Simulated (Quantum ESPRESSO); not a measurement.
TiAu:

```
Au Ti
1.0
     3.25400    0.00000    0.00000
     0.00000    3.25400    0.00000
     0.00000    0.00000    3.25400
Au Ti
1 1
Direct
  0.00000 0.00000 0.00000
  0.50000 0.50000 0.50000
```

Measurements of this composition are mostly on another form, of space group No. 51.

```yaml
Program: Quantum ESPRESSO 7.5
Task: relaxation of cell and atoms
Functional: PBEsol
Dispersion: D4
Potentials_or_basis: GBRV 1.5 PBEsol
Cutoff: 612 eV
Density_cutoff: 4898 eV
k_mesh: 8 × 8 × 8
Occupations: fermi-dirac, width 0.05 eV
Spin: no spin polarisation
```

At the start: pressure -7.4 GPa; volume 17.23 Å³/atom.

Q: Where does the relaxation end?

A: Over 10 steps the energy falls by 20.4 meV/atom and the volume is 16.39 Å³/atom (-4.8 %); space group Pm-3m (No. 221, to 0.05 Å).

The path:
| step | energy change (eV) | largest force (eV/Å) | pressure (GPa) | volume (Å³) |
| --- | --- | --- | --- | --- |
| 1 | 0.0000 | 0.0000 | -7.45 | 34.46 |
| 2 | -0.0169 | 0.0000 | -5.84 | 34.04 |
| 3 | -0.0360 | 0.0000 | -2.73 | 33.33 |
| 4 | -0.0395 | 0.0000 | 1.44 | 32.48 |
| 5 | -0.0396 | 0.0000 | 1.35 | 32.50 |
| 6 | -0.0399 | 0.0000 | 1.16 | 32.54 |
| 7 | -0.0402 | 0.0000 | 0.91 | 32.58 |
| 8 | -0.0405 | 0.0000 | 0.59 | 32.65 |
| 9 | -0.0407 | 0.0000 | 0.25 | 32.71 |
| 10 | -0.0408 | 0.0000 | -0.12 | 32.78 |

Final structure:
```xyz
2
Lattice="3.2005 0.0000 0.0000 0.0000 3.2005 0.0000 0.0000 0.0000 3.2005" Properties=species:S:1:pos:R:3 pbc="T T T"
Au    0.0000    0.0000    0.0000
Ti    1.6003    1.6003    1.6003
```

Caveat: pairwise dispersion overbinds metals, which lowers pressure and volume.

The PBEsol+D4 cell relaxation behind this (2 atoms in its input) needed 4.7 min (wall time) on 2 MPI ranks of Intel Xeon at 2.5 GHz (Skylake/Cascade Lake). The host was shared, so the time is rough.
